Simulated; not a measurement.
# MnPt3 (Pm-3m): reference runs

Reference runs on MnPt3: the cell as given and a disturbed copy, then over a range of volumes.

Program: an electronic-structure code. These are calculated values, not measurements. Logs are shortened: lines on timing, memory, paths and dates and some standing lists are left out, and cuts for length are marked.

### Step 1. Starting point

Symmetry: Pm-3m, No. 221, cubic system. The conventional cell has a = 3.900 Å, b = 3.900 Å, c = 3.900 Å, α = 90.00°, β = 90.00°, γ = 90.00°. Pt (site symmetry 4/mmm) has 8 Pt at 2.76 Å and 4 Mn at 2.76 Å as nearest neighbours. Mn (site symmetry m-3m) is surrounded by 12 Pt at 2.76 Å.

### Step 2. Single point, PBE, collinear spin, ferromagnetic start

File input.yaml:

```yaml
crystal:
  lattice:
    - [3.9, 0.0, 0.0]
    - [0.0, 3.9, 0.0]
    - [0.0, 0.0, 3.9]
  atoms:
    - { symbol: Pt, position: [0.5, 0.5, 0.0] }
    - { symbol: Pt, position: [0.5, 0.0, 0.5] }
    - { symbol: Pt, position: [0.0, 0.5, 0.5] }
    - { symbol: Mn, position: [0.0, 0.0, 0.0], spin: 4.0 }
hamiltonian:
  xc: pbe
  pseudopotentials: { kind: paw }
magnetization:
  spin_polarized: true
kpoints:
  mp_grid: { grid: [7, 7, 7] }
scf:
  occupations: { method: fermi_dirac, width: 0.05 }
output:
  forces: true
  stress: true
  eigenvalues: true
```

Potentials or basis: built-in PAW.

Started as:

```
$ dft run input.yaml --threads 2 --pin off --max-ram 5120MiB --backend cpu --events-out ev --progress --plain --runs-dir out
```

Log:

```text
Warning: RAYON_NUM_THREADS=2 ignored (pool sized by the plan → 2); use --threads N
Engine: dft, aarch64-unknown-linux-gnu
Pseudopotentials: kind: paw
Pseudopotential: Pt, paw, valence charge 18, recommended cutoff 420 eV (normal), Pt.paw
Pseudopotential: Mn, paw, valence charge 15, recommended cutoff 420 eV (normal), Mn.paw
Functional definition: PBE
  parameter kappa = 0.804
  parameter beta = 0.06672455060314922
  exchange = pbe_x(kappa = kappa, mu = beta*pi^2/3)
  correlation = pbe_c(beta = beta)
Crystal: 4 atoms, lattice volume = 59.319 Å³
Basis set: ecut = 420 eV, 1189 PW (Γ), exchange–correlation on 54×54×54 points (8 copies of the dense FFT grid, shifted against one another)
Bands: 44, of which v1, the nominal top of the filled ones, is band 35 counted from 1 (34 counted from 0)
Symmetry: 48 space group operations
Space group: Pm-3m (ITA 221), of the structure as read, at distance tolerance 3.9e-5 Å
Magnetic group: BNS 221.92 (UNI 1594), of the structure as read, at distance tolerance 3.9e-5 Å
k-points: 20 of 343
Non-local potential: Pt, projectors of the file, l = 0: 3, l = 1: 2, l = 2: 2, l = 3: 1
Non-local potential: Mn, projectors of the file, l = 0: 3, l = 1: 2, l = 2: 3, l = 3: 1
PAW form: soft (Blöchl's): semilocal exchange-correlation on the pseudo side does not see the compensation charge
PAW one-centre angular grid: Pt, 590 points (default); XC on 64 Gauss nodes
PAW one-centre angular grid: Mn, 590 points (default); XC on 64 Gauss nodes
Initial density: superposition of atomic densities (chi_scale 0.1, normalization cell, long waves kept (reshape's long-wave potential 0.00 eV rms))
Starting moments: Σ|m| = 4 μB on 1 of 4 sites
Initial wavefunctions: pseudopotential atomic-orbital guess
Functional: x = pbe(κ = 0.804, μ = 0.2195149727645171), c = pbe(β = 0.06672455060314922)
SCF iter   1: F=—  HF=-41471.925622 eV  |F-HF|=—  |Δ(HF+E_count)|=         —  Δρ=1.05e-1 (↑8.32e-2 ↓1.05e-1)  dr2=3.07e1  dr2_m=1.04e-1  M=4.050 μB ∫|m|=4.118 μB  β_m=0.30  ethr=3.10e-3  ⟨swp⟩=5.7  Hψ=5652  notcnv=0  defer=9
Mixer restart at iter 1: flushing history
preconditioner: auto → Kerker (q_TF=auto, 2.798 Å⁻¹)  [metal: Δε(μ)=0.040 eV  Ē_g=8.176 eV  σ=0.050 eV  W_gap=0.19  n_scr=26 (ndim 8)  ℏωp=29.3 eV  f_vac=0.000  D(μ)=2.58/eV (n_scr^D=26)]
spin=Collinear: Kerker preconditioning applied to the charge; magnetization (m = ρ↑ − ρ↓) channel mixes plain (no charge-response kernel on spin).
SCF iter   2: F=—  HF=-41470.598817 eV  |F-HF|=—  |Δ(HF+E_count)|=    1.33e0  Δρ=5.27e-2 (↑3.91e-2 ↓5.27e-2)  dr2=8.33e0  dr2_m=3.16e-2  M=4.085 μB ∫|m|=4.215 μB  β_m=0.42  ethr=3.10e-3  ⟨swp⟩=2.9  Hψ=3402  notcnv=0  defer=69
SCF iter   3: F=—  HF=-41469.359884 eV  |F-HF|=—  |Δ(HF+E_count)|=    1.24e0  Δρ=1.42e-2 (↑1.26e-2 ↓1.42e-2)  dr2=7.35e-1  dr2_m=1.17e-2  M=4.168 μB ∫|m|=4.357 μB  β_m=0.50  ethr=3.10e-3  ⟨swp⟩=2.2  Hψ=2997  notcnv=0  defer=77
SCF iter   4: F=—  HF=-41469.226086 eV  |F-HF|=—  |Δ(HF+E_count)|=   1.34e-1  Δρ=8.86e-3 (↑7.11e-3 ↓8.86e-3)  dr2=8.92e-2  dr2_m=5.53e-3  M=4.215 μB ∫|m|=4.435 μB  β_m=0.75  ethr=1.06e-3  ⟨swp⟩=2.1  Hψ=2380  notcnv=0  defer=89
SCF iter   5: F=—  HF=-41469.278482 eV  |F-HF|=—  |Δ(HF+E_count)|=   5.24e-2  Δρ=4.77e-3 (↑2.36e-3 ↓4.77e-3)  dr2=2.86e-2  dr2_m=9.98e-4  M=4.226 μB ∫|m|=4.464 μB  β_m=0.87  ethr=1.29e-4  ⟨swp⟩=2.1  Hψ=2947  notcnv=0  defer=94
SCF iter   6: F=—  HF=-41469.282199 eV  |F-HF|=—  |Δ(HF+E_count)|=   3.72e-3  Δρ=2.02e-3 (↑2.02e-3 ↓7.36e-4)  dr2=9.78e-4  dr2_m=8.75e-4  M=4.232 μB ∫|m|=4.474 μB  β_m=0.94  ethr=4.14e-5  ⟨swp⟩=2.1  Hψ=3077  notcnv=0  defer=98
SCF iter   7: F=—  HF=-41469.282344 eV  |F-HF|=—  |Δ(HF+E_count)|=   1.45e-4  Δρ=7.86e-4 (↑2.75e-4 ↓7.86e-4)  dr2=1.69e-4  dr2_m=1.34e-4  M=4.231 μB ∫|m|=4.475 μB  β_m=0.83  ethr=1.42e-6  ⟨swp⟩=2.1  Hψ=2647  notcnv=0  defer=97
SCF iter   8: F=—  HF=-41469.282308 eV  |F-HF|=—  |Δ(HF+E_count)|=   3.63e-5  Δρ=1.48e-4 (↑1.27e-4 ↓1.48e-4)  dr2=1.03e-5  dr2_m=8.08e-6  M=4.230 μB ∫|m|=4.473 μB  β_m=0.91  ethr=2.45e-7  ⟨swp⟩=1.9  Hψ=2448  notcnv=0  defer=97
SCF iter   9: F=—  HF=-41469.282310 eV  |F-HF|=—  |Δ(HF+E_count)|=   1.70e-6  Δρ=5.04e-5 (↑5.04e-5 ↓1.60e-5)  dr2=2.19e-6  dr2_m=3.88e-7  M=4.229 μB ∫|m|=4.472 μB  β_m=0.96  ethr=1.49e-8  ⟨swp⟩=2.1  Hψ=2229  notcnv=0  defer=97
SCF iter  10: F=—  HF=-41469.282310 eV  |F-HF|=—  |Δ(HF+E_count)|=   1.07e-7  Δρ=1.32e-5 (↑1.32e-5 ↓6.10e-6)  dr2=2.97e-7  dr2_m=1.06e-8  M=4.229 μB ∫|m|=4.472 μB  β_m=0.98  ethr=3.18e-9  ⟨swp⟩=1.1  Hψ=1766  notcnv=0  defer=97
SCF iter  11: F=—  HF=-41469.282309 eV  |F-HF|=—  |Δ(HF+E_count)|=   2.79e-8  Δρ=1.27e-6 (↑1.11e-6 ↓1.27e-6)  dr2=1.93e-9  dr2_m=2.50e-10  M=4.229 μB ∫|m|=4.472 μB  β_m=0.99  ethr=4.30e-10  ⟨swp⟩=1.8  Hψ=2001  notcnv=0  defer=97
SCF iter  12: F=-41469.282309 eV  HF=-41469.282309 eV  |F-HF|=5.82e-10  |Δ(HF+E_count)|=  8.73e-11  Δρ=5.74e-7 (↑5.50e-7 ↓5.74e-7)  dr2=8.00e-10  dr2_m=2.24e-11  M=4.229 μB ∫|m|=4.472 μB  ethr=2.80e-12  ⟨swp⟩=7.2  Hψ=6404  notcnv=0
SCF 1 converged in 12 iterations: F = -41469.282309 eV  dr2 = 8.00e-10
SCF converged after 12 iterations
Magnetization: 4.2292 μB (36.6146 up, 32.3854 down)
Absolute magnetization: 4.4745 μB (∫|ρ↑−ρ↓|, with the PAW one-centre terms)
Spin contamination: 0.2172 ħ² per cell (⟨S²⟩ above its minimum at these occupations)
Per-site moments (μB) at R_I (Å): [(0.15550976869146568, 1.1375580342338585), (0.1555097686914661, 1.1375580342338585), (0.155509768691466, 1.1375580342338585), (3.7605437426393116, 1.1375580342338585)]
Free energy (F): -41469.282309 eV
Harris-Foulkes:  -41469.282309 eV  (|F-HF|=5.82e-10)
Internal energy: -41469.259127 eV  (E = F + TS)
E sigma→0 (E₀):  -41469.270718 eV
Entropy (-TS):   -0.023182 eV (-5.796 meV/atom)
Fermi energy:    21.481942 eV
--- Per-component energies (eV) ---
  E_band       = -628.941507
  E_kinetic    = 2216.096464
  E_local      = -6259.922511  (includes V_loc(G=0)·N_el)
  E_nonlocal   = 845.218495
  E_hartree    = 2396.917822
  E_xc         = -899.619315
  E_vxc        = -1054.804644  (∫ρ·V_xc dr)
  E_paw        = -29665.395994  (= ΣΔE_a)
  E_vpaw       = -1169.364909  (= ΣTr[D̂ρ^β])
  E_aug_tail   = 0.000549  (compensation charges beyond the density's cutoff)
  E_ewald      = -10102.554636
  E_smearing   = -0.023182  (= −TS)
  E_closure    = 0.000000  (closes the sum)
  Σ components = -41469.282309   (vs F -41469.282309, Δ=0.00e0)
--- Forces (eV/Å), atoms counted from 1 ---
  atom   1  Pt     0.00000000     0.00000000     0.00000000
  atom   2  Pt     0.00000000    -0.00000000    -0.00000000
  atom   3  Pt     0.00000000     0.00000000     0.00000000
  atom   4  Mn    -0.00000000    -0.00000000    -0.00000000
  max |Σ_I F_I| component: 9.82e-29 eV/Å
--- Stress (GPa, compression-positive) ---
        4.753263      -0.000000       0.000000
       -0.000000       4.753263       0.000000
       -0.000000       0.000000       4.753263
  P = ⅓ Tr σ = 4.7533 GPa (47.533 kbar)
--- Band table (eV; the first three rows and the last of 40) ---
  k-point 0 ↑: bands = ["-77.0405", "-77.0045", "-77.0045", "-59.5558", "-31.4460", "-31.4460", "-31.4460", "-31.2038", "-31.2038", "-31.2038", "-31.1066", "-31.1066", "-31.1066", "-28.2931", "-28.2931", "-28.2931", "11.6978", "14.4783", "15.0931", "15.0931", "15.2954", "15.2954", "15.2954", "18.1099", "18.1099", "18.1099", "19.8442", "19.8442", "21.0550", "21.0550", "21.2577", "21.2577", "21.2577", "21.5567", "22.0195", "22.0195", "22.0195", "23.2265", "23.2265", "23.2265", "29.8495", "29.8495", "31.5858", "32.4808"]
  k-point 1 ↑: bands = ["-77.0389", "-77.0060", "-77.0044", "-59.5558", "-31.4367", "-31.4367", "-31.4300", "-31.2065", "-31.2065", "-31.2044", "-31.1237", "-31.1131", "-31.1131", "-28.2945", "-28.2936", "-28.2936", "11.9619", "14.6468", "15.1708", "15.3012", "15.3918", "15.4515", "15.4515", "17.9604", "18.2169", "18.2169", "19.6913", "19.8994", "20.4927", "20.4927", "20.8094", "20.9484", "21.2549", "21.3354", "21.3718", "21.3718", "22.0201", "22.0807", "24.5152", "24.5152", "29.6977", "30.0248", "32.3092", "32.5132"]
  k-point 2 ↑: bands = ["-77.0347", "-77.0103", "-77.0044", "-59.5558", "-31.4131", "-31.4131", "-31.3852", "-31.2158", "-31.2158", "-31.2059", "-31.1709", "-31.1271", "-31.1271", "-28.2977", "-28.2948", "-28.2948", "12.7091", "15.0433", "15.3447", "15.6574", "15.8623", "15.9118", "15.9118", "17.5777", "18.4923", "18.4923", "19.1567", "19.1567", "19.2664", "20.0475", "20.0950", "20.2422", "20.4430", "20.6406", "20.6406", "20.9660", "21.2494", "22.0216", "26.4017", "26.4017", "29.3532", "29.4648", "31.7005", "31.7005"]
  k-point 19 ↓: bands = ["-76.9105", "-76.9087", "-76.9087", "-55.4513", "-31.4475", "-31.2389", "-31.2378", "-31.2378", "-31.0382", "-31.0382", "-30.9609", "-30.9609", "-30.9597", "-24.2739", "-24.2733", "-24.2733", "14.7799", "14.9877", "14.9877", "15.1019", "17.6487", "17.6487", "17.8473", "18.3446", "18.7243", "18.7243", "19.3611", "19.3611", "20.2122", "20.3636", "20.3636", "21.0756", "21.7287", "22.3656", "22.3656", "23.3687", "23.3687", "23.8503", "23.9423", "23.9423", "27.5038", "27.5038", "28.1656", "30.1068"]
```

It took 5 s on 2 threads of Arm Neoverse V1, shared host; peak memory 0.45 GiB.

Results:

- Free energy: -41469.2823 eV
- Pressure: 4.8 GPa
- Band gap on the k mesh: none (metal or under the smearing width)
- Net moment: 4.23 μB per cell
- Absolute moment: 4.47 μB per cell
- Site moments: Pt +0.16; Mn +3.76 μB

### Step 3. Single point, PBE, collinear spin, ferromagnetic start (atoms moved at random, drawn with an rms of 0.05 Å)

File input.yaml:

```yaml
crystal:
  lattice:
    - [3.9, 0.0, 0.0]
    - [0.0, 3.9, 0.0]
    - [0.0, 0.0, 3.9]
  atoms:
    - { symbol: Pt, position: [0.505081, 0.493453, 0.003496] }
    - { symbol: Pt, position: [0.503409, -0.014659, 0.503846] }
    - { symbol: Pt, position: [-0.005926, 0.501385, 0.507879] }
    - { symbol: Mn, position: [-0.000666, -0.005411, 0.012076], spin: 4.0 }
hamiltonian:
  xc: pbe
  pseudopotentials: { kind: paw }
magnetization:
  spin_polarized: true
kpoints:
  mp_grid: { grid: [7, 7, 7] }
scf:
  occupations: { method: fermi_dirac, width: 0.05 }
output:
  forces: true
  stress: true
  eigenvalues: true
```

Potentials or basis: built-in PAW.

Started as:

```
$ dft run input.yaml --threads 2 --pin off --max-ram 5120MiB --backend cpu --events-out ev --progress --plain --runs-dir out
```

Log:

```text
Warning: RAYON_NUM_THREADS=2 ignored (pool sized by the plan → 2); use --threads N
Engine: dft, aarch64-unknown-linux-gnu
Pseudopotentials: kind: paw
Pseudopotential: Pt, paw, valence charge 18, recommended cutoff 420 eV (normal), Pt.paw
Pseudopotential: Mn, paw, valence charge 15, recommended cutoff 420 eV (normal), Mn.paw
Functional definition: PBE
  parameter kappa = 0.804
  parameter beta = 0.06672455060314922
  exchange = pbe_x(kappa = kappa, mu = beta*pi^2/3)
  correlation = pbe_c(beta = beta)
Crystal: 4 atoms, lattice volume = 59.319 Å³
Basis set: ecut = 420 eV, 1189 PW (Γ), exchange–correlation on 54×54×54 points (8 copies of the dense FFT grid, shifted against one another)
Bands: 44, of which v1, the nominal top of the filled ones, is band 35 counted from 1 (34 counted from 0)
Symmetry: 1 space group operations
Space group: P1 (ITA 1), of the structure as read, at distance tolerance 3.9e-5 Å
Magnetic group: BNS 1.1 (UNI 1), of the structure as read, at distance tolerance 3.9e-5 Å
k-points: 172 of 343 (time reversal used)
Non-local potential: Pt, projectors of the file, l = 0: 3, l = 1: 2, l = 2: 2, l = 3: 1
Non-local potential: Mn, projectors of the file, l = 0: 3, l = 1: 2, l = 2: 3, l = 3: 1
PAW form: soft (Blöchl's): semilocal exchange-correlation on the pseudo side does not see the compensation charge
PAW one-centre angular grid: Pt, 590 points (default); XC on 64 Gauss nodes
PAW one-centre angular grid: Mn, 590 points (default); XC on 64 Gauss nodes
Initial density: superposition of atomic densities (chi_scale 0.1, normalization cell, long waves kept (reshape's long-wave potential 0.00 eV rms))
Starting moments: Σ|m| = 4 μB on 1 of 4 sites
Initial wavefunctions: pseudopotential atomic-orbital guess
Functional: x = pbe(κ = 0.804, μ = 0.2195149727645171), c = pbe(β = 0.06672455060314922)
SCF iter   1: F=—  HF=-41471.876653 eV  |F-HF|=—  |Δ(HF+E_count)|=         —  Δρ=1.06e-1 (↑8.32e-2 ↓1.06e-1)  dr2=3.07e1  dr2_m=1.04e-1  M=4.043 μB ∫|m|=4.111 μB  β_m=0.30  ethr=3.10e-3  ⟨swp⟩=5.7  Hψ=48790  notcnv=0  defer=119
[... 19 lines left out ...]
Spin contamination: 0.2191 ħ² per cell (⟨S²⟩ above its minimum at these occupations)
Per-site moments (μB) at R_I (Å): [(0.15631937323634623, 1.1201490484224454), (0.15677537225752508, 1.1087332000253187), (0.1566085829497356, 1.1087332000253187), (3.74790161293826, 1.1236688214330341)]
Free energy (F): -41469.244927 eV
Harris-Foulkes:  -41469.244927 eV  (|F-HF|=2.26e-10)
Internal energy: -41469.221502 eV  (E = F + TS)
E sigma→0 (E₀):  -41469.233214 eV
Entropy (-TS):   -0.023425 eV (-5.856 meV/atom)
Fermi energy:    21.484176 eV
--- Per-component energies (eV) ---
  E_band       = -629.055417
  E_kinetic    = 2216.290546
  E_local      = -6265.812258  (includes V_loc(G=0)·N_el)
  E_nonlocal   = 845.251268
  E_hartree    = 2399.752327
  E_xc         = -899.668093
  E_vxc        = -1054.869972  (∫ρ·V_xc dr)
  E_paw        = -29665.428554  (= ΣΔE_a)
  E_vpaw       = -1169.418698  (= ΣTr[D̂ρ^β])
  E_aug_tail   = 0.000551  (compensation charges beyond the density's cutoff)
  E_ewald      = -10099.607288
  E_smearing   = -0.023425  (= −TS)
  E_closure    = 0.000000  (closes the sum)
  Σ components = -41469.244927   (vs F -41469.244927, Δ=0.00e0)
--- Forces (eV/Å), atoms counted from 1 ---
  atom   1  Pt    -0.40795102    -0.23843048     0.14819925
  atom   2  Pt    -0.34508430     0.74082124     0.09396808
  atom   3  Pt     0.62601847    -0.57286353    -0.07433881
  atom   4  Mn     0.12701884     0.07047325    -0.16783234
  max |Σ_I F_I| component: 3.81e-6 eV/Å
--- Stress (GPa, compression-positive) ---
        5.267617      -0.271647      -0.112268
       -0.271647       5.128462      -0.045922
       -0.112268      -0.045922       5.068810
  P = ⅓ Tr σ = 5.1550 GPa (51.550 kbar)
--- Band table (eV; the first three rows and the last of 344) ---
  k-point 0 ↑: bands = ["-77.0425", "-77.0067", "-77.0046", "-59.5516", "-31.4548", "-31.4490", "-31.4462", "-31.2068", "-31.2055", "-31.2039", "-31.1076", "-31.1073", "-31.1069", "-28.2895", "-28.2890", "-28.2885", "11.6969", "14.4721", "15.0887", "15.0938", "15.2849", "15.2914", "15.2967", "18.1019", "18.1057", "18.1190", "19.8374", "19.8422", "21.0422", "21.0476", "21.2517", "21.2581", "21.2601", "21.5503", "22.0064", "22.0128", "22.0185", "23.2328", "23.2412", "23.2536", "29.8362", "29.8423", "31.5646", "32.4921"]
  k-point 1 ↑: bands = ["-77.0410", "-77.0068", "-77.0060", "-59.5516", "-31.4466", "-31.4372", "-31.4321", "-31.2116", "-31.2085", "-31.2018", "-31.1243", "-31.1137", "-31.1135", "-28.2905", "-28.2899", "-28.2890", "11.9609", "14.6402", "15.1659", "15.3007", "15.3855", "15.4415", "15.4549", "17.9578", "18.2089", "18.2235", "19.6808", "19.8934", "20.4870", "20.4897", "20.8021", "20.9470", "21.2527", "21.3228", "21.3784", "21.3857", "22.0157", "22.0908", "24.5166", "24.5308", "29.6867", "30.0240", "32.2757", "32.5283"]
  k-point 2 ↑: bands = ["-77.0369", "-77.0102", "-77.0066", "-59.5516", "-31.4248", "-31.4136", "-31.3870", "-31.2226", "-31.2176", "-31.2014", "-31.1703", "-31.1278", "-31.1276", "-28.2936", "-28.2911", "-28.2902", "12.7080", "15.0379", "15.3384", "15.6499", "15.8539", "15.9009", "15.9195", "17.5775", "18.4805", "18.4942", "19.0883", "19.1568", "19.3261", "20.0397", "20.0716", "20.2600", "20.4312", "20.6532", "20.6627", "20.9663", "21.2520", "22.0212", "26.4002", "26.4135", "29.3451", "29.4716", "31.7032", "31.7087"]
  k-point 171 ↓: bands = ["-76.9223", "-76.9112", "-76.9004", "-55.4494", "-31.3190", "-31.2229", "-31.1905", "-31.1518", "-31.1446", "-31.0550", "-31.0268", "-31.0231", "-31.0005", "-24.2757", "-24.2727", "-24.2723", "14.1518", "15.5086", "16.0499", "16.3414", "16.5538", "16.7659", "17.3449", "17.6506", "17.7463", "17.8644", "18.8043", "19.1187", "19.4254", "19.7985", "20.2048", "20.3587", "21.4977", "22.5615", "22.8521", "23.1315", "23.2136", "23.6519", "27.2018", "27.6023", "28.3016", "28.8093", "33.1146", "33.2017"]
```

Run time: 66 s. Hardware: 2 threads of Arm Neoverse V1, shared host; peak memory 0.85 GiB.

What came out:

* Free energy: -41469.2449 eV
* Pressure: 5.2 GPa
* Largest force: 0.852 eV/Å
* Band gap on the k mesh: none (metal or under the smearing width)
* Net moment: 4.23 μB per cell
* Absolute moment: 4.47 μB per cell
* Site moments: Pt +0.16; Mn +3.75 μB

Forces in eV/Å, atoms in the order of the input:
```
Pt  -0.408 -0.238  0.148
Pt  -0.345  0.741  0.094
Pt   0.626 -0.573 -0.074
Mn   0.127  0.070 -0.168
```

Stress tensor (GPa, compression positive):
```
 5.27 -0.27 -0.11
-0.27  5.13 -0.05
-0.11 -0.05  5.07
```

The run has no spin-orbit coupling, so splittings on Pt are missing.

### Step 4. Single point, PBE, collinear spin, ferromagnetic start, 13.94 Å³/atom (volume scaled by 0.94)

File input.yaml:

```yaml
crystal:
  lattice:
    - [3.820385824, 0.0, 0.0]
    - [0.0, 3.820385824, 0.0]
    - [0.0, 0.0, 3.820385824]
  atoms:
    - { symbol: Pt, position: [0.5, 0.5, 0.0] }
    - { symbol: Pt, position: [0.5, 0.0, 0.5] }
    - { symbol: Pt, position: [0.0, 0.5, 0.5] }
    - { symbol: Mn, position: [0.0, 0.0, 0.0], spin: 4.0 }
hamiltonian:
  xc: pbe
  pseudopotentials: { kind: paw }
magnetization:
  spin_polarized: true
kpoints:
  mp_grid: { grid: [7, 7, 7] }
scf:
  occupations: { method: fermi_dirac, width: 0.05 }
output:
  forces: true
  stress: true
  eigenvalues: true
```

Started as:

```
$ dft run input.yaml --threads 2 --pin off --max-ram 5120MiB --backend cpu --events-out ev --progress --plain --runs-dir out
```

Wall time 4.6 s (2 threads of Arm Neoverse V1, shared host); peak memory 0.44 GiB.

It converged, with:

| Item | Value |
| --- | --- |
| Free energy | -41468.9921 eV |
| Pressure | 22.4 GPa |
| Band gap on the k mesh | none (metal or under the smearing width) |
| Net moment | 4.20 μB per cell |
| Absolute moment | 4.40 μB per cell |
| Site moments | Pt +0.18; Mn +3.65 μB |

### Step 5. Single point, PBE, collinear spin, ferromagnetic start, 14.24 Å³/atom (volume scaled by 0.96)

input.yaml, as its differences from that of step 4:

```diff
@@ -2,5 +2,5 @@
   lattice:
-    - [3.820385824, 0.0, 0.0]
-    - [0.0, 3.820385824, 0.0]
-    - [0.0, 0.0, 3.820385824]
+    - [3.847290836, 0.0, 0.0]
+    - [0.0, 3.847290836, 0.0]
+    - [0.0, 0.0, 3.847290836]
   atoms:
```

Started as:

```
$ dft run input.yaml --threads 2 --pin off --max-ram 5120MiB --backend cpu --events-out ev --progress --plain --runs-dir out
```

Run time: 4.9 s. Hardware: 2 threads of Arm Neoverse V1, shared host; peak memory 0.45 GiB.

Results (log left out):

| Property | Result |
| --- | --- |
| Free energy | -41469.1333 eV |
| Pressure | 15.8 GPa |
| Band gap on the k mesh | none (metal or under the smearing width) |
| Net moment | 4.21 μB per cell |
| Absolute moment | 4.43 μB per cell |
| Site moments | Pt +0.17; Mn +3.69 μB |

(Continued in part 2 of 2.)
